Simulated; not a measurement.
## GaAs: an elastic constant from a strain scan

Level of theory: DFT PBEsol, scalar-relativistic, plane waves, PAW. Cutoff 420 eV, Γ-centred 10×10×10 k-points, Gaussian smearing of 0.05 eV. No spin polarisation. Energies are free energies at this smearing, counted from the undisturbed cell; pressure is positive in compression.

The undisturbed cell (as given, not relaxed at this level; it stands at 0.2 GPa):

```yaml
crystal:
  lattice:
    - [0.00000, 2.82685, 2.82685]
    - [2.82685, 0.00000, 2.82685]
    - [2.82685, 2.82685, 0.00000]
  atoms:
    - { symbol: Ga, position: [0.00000, 0.00000, 0.00000] }
    - { symbol: As, position: [0.75000, 0.75000, 0.75000] }
```

The cell is strained by ε times the Voigt pattern (1, -1, 0, 0, 0, 0) (xx, yy, zz, yz, xz, xy; engineering shear) with fractional coordinates fixed. The cell holds 2 atoms in V0 = 45.18 Å³. The stress column is τ = (1/V0) dE/dε, got from the stress tensor σ (compression positive) at each point as −det(1 + εP) σ : P(1 + εP)⁻¹, with P the pattern as a tensor.

| ε | ΔE (meV/atom) | τ (GPa) |
| --- | --- | --- |
| -0.0175 | 2.619 | -2.122 |
| -0.0150 | 1.925 | -1.820 |
| -0.0125 | 1.337 | -1.517 |
| -0.0100 | 0.855 | -1.214 |
| -0.0075 | 0.481 | -0.910 |
| -0.0050 | 0.214 | -0.607 |
| -0.0025 | 0.053 | -0.303 |
| 0.0000 | 0.000 | 0.000 |
| 0.0025 | 0.053 | 0.303 |
| 0.0050 | 0.214 | 0.607 |
| 0.0075 | 0.481 | 0.910 |
| 0.0100 | 0.855 | 1.214 |
| 0.0125 | 1.337 | 1.517 |
| 0.0150 | 1.925 | 1.820 |
| 0.0175 | 2.619 | 2.122 |
| 0.0200 | ? | ? |

Task: Which combination of elastic constants does this scan measure, and how large is it?

Result: For small ε, τ = τ0 + Kε with K = pᵀCp, which for this pattern is 2(C11 − C12) in the cubic axes. The parabola through τ at ε = -0.0025, 0 and 0.0025 has slope K = 121 GPa at zero. The energies per cell, E = NΔE, of the wider pair ε = ±0.0175 give K = 2[E(ε₊)/ε₊ − E(ε₋)/ε₋]/[(ε₊ − ε₋)V0] = 121 GPa, in agreement.

Task: Predict the withheld row at ε = 0.0200 from the harmonic law, and compare.

Result: ΔE = V0(τ0 ε + Kε²/2)/N = 3.423 meV/atom and τ = 2.43 GPa. The calculation gives 3.420 meV/atom and 2.42 GPa, a miss of 0.01 meV/atom at most, so the harmonic law still holds here.

Run times: 9 of the runs behind this (PBEsol single point; inputs of 2 atoms) needed 1.4 to 4.6 s of wall time each (median 4.3 s), on one thread (processor not recorded). The program was a development build.
